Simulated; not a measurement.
Runs of the program on CdTe. It takes space group P6_3mc (No. 186, hexagonal). Conventional cell: a = 4.633 Å, b = 4.633 Å, c = 7.602 Å, α = 90.00°, β = 90.00°, γ = 120.00°. Te (site symmetry 3m) is surrounded by 4 Cd at 2.84 to 2.85 Å. Cd (site symmetry 3m) has 4 Te at 2.84 to 2.85 Å as nearest neighbours. Measurements of this composition are mostly on another form, of space group No. 216.

```csv
level,cutoff (eV),gap on the mesh (eV),pressure (GPa),largest force (eV/Å)
PBE,226,0.69,1.0,-
r2SCAN,226,1.21,-0.1,-
PBEsol,227,(c),-1.3,0.01
LDA,227,(a),(b),0.01
```

Alike in all rows: task band structure; potentials or basis all-electron LAPW, scalar-relativistic; no spin polarisation; cell as given; k mesh 7 × 7 × 4; smearing fermi-dirac 0.05 eV; basis error allowed 0.002 eV/atom.

Question: Estimate the missing entries.

Answer: (a) 0.43; (b) -2.7; (c) 0.59.

Caveats: spin-orbit coupling is left out, which moves the levels of the heavy elements.

A k mesh can miss the band edges, and the runs leave out spin-orbit coupling on Cd, Te.

Wall time of the runs with 4 atoms in the input: LDA band structure, 48 s; PBEsol band structure, 49 s; PBE band structure, 50 s; r2SCAN band structure, 55 s. They ran on 2 threads of Arm Neoverse V1. Each time covers all that its run computed. The hosts were shared, so the times are rough. The program was a development build.
